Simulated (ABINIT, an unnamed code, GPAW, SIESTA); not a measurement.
**One calculation of NbTe2, 4 ways**

```
Te Nb
1.0
     3.72046    0.00000    0.00000
    -1.86023    3.22202    0.00000
     0.00000    0.00000    7.14827
Te Nb
2 1
Direct
  0.33429 0.67666 0.25116
  0.67594 0.34340 0.74120
  0.00660 0.00327 0.99994
```

The cell comes from a database or a generator and needn't be the stable form of this composition.

Atoms were shifted at random by some hundredths of an Å from the given cell, which wasn't relaxed again for these runs.

Alike in all runs: task single point; functional PBEsol; k mesh 8 × 8 × 4; occupations fermi-dirac, width 0.05 eV; no spin polarisation; no spin-orbit coupling. Pressure is positive in compression and, in plane waves, holds the error of the finite cutoff.

| program and potentials | plane-wave cutoff (eV) | notes | band gap (eV) | pressure (GPa) | largest force (eV/Å) | energy over the undisturbed cell (meV/atom) |
| --- | --- | --- | --- | --- | --- | --- |
| SIESTA, files PseudoDojo sr-pbesol-0.4.1-standard, DZP (energy shift 0.003 Ry; two zetas on semicore shells) | - | atomic basis; 15 valence electrons an atom on average | no gap | -2.44 | 0.495 | 3.20 |
| ABINIT, PseudoDojo NC SR PBEsol v0.4.1 standard | 1116 | 15 valence electrons an atom on average | no gap | -3.44 | 0.461 | - |
| GPAW, PAW data sets generated for this functional | 600 | 8.33 valence electrons an atom on average | no gap | -4.13 | 0.452 | 3.72 |
| unnamed code, all-electron LAPW, scalar-relativistic | - | - | no gap | -3.63 | 0.459 | - |

Force on atom 3 (Nb), eV/Å:

| program and potentials | x | y | z |
| --- | --- | --- | --- |
| SIESTA, files PseudoDojo sr-pbesol-0.4.1-standard, DZP (energy shift 0.003 Ry; two zetas on semicore shells) | -0.134 | 0.145 | -0.454 |
| ABINIT, PseudoDojo NC SR PBEsol v0.4.1 standard | -0.127 | 0.139 | -0.421 |
| GPAW, PAW data sets generated for this functional | -0.123 | 0.134 | -0.414 |
| unnamed code, all-electron LAPW, scalar-relativistic | -0.126 | 0.138 | -0.419 |

None finds a gap. The pressure spans -4.13 (GPAW, PAW data sets generated for this functional) to -2.44 GPa (SIESTA, files PseudoDojo sr-pbesol-0.4.1-standard, DZP (energy shift 0.003 Ry; two zetas on semicore shells)), with all-electron results at -3.63. Rows in atomic bases carry the error of their basis and grid, which can be large.

Differences between rows come from potentials, basis sets and numerical settings, since the functional is the same but for its coding. Runs on potential files found faulty are left out.

Wall time with 3 atoms in the input: PBEsol single point in the unnamed code, 83 s on 2 threads, on Arm Neoverse V2 or Intel Xeon Platinum 8259CL (Skylake/Cascade Lake). Time covers all that its run computed. The hosts were shared, so the times are rough. The unnamed code was a development build.
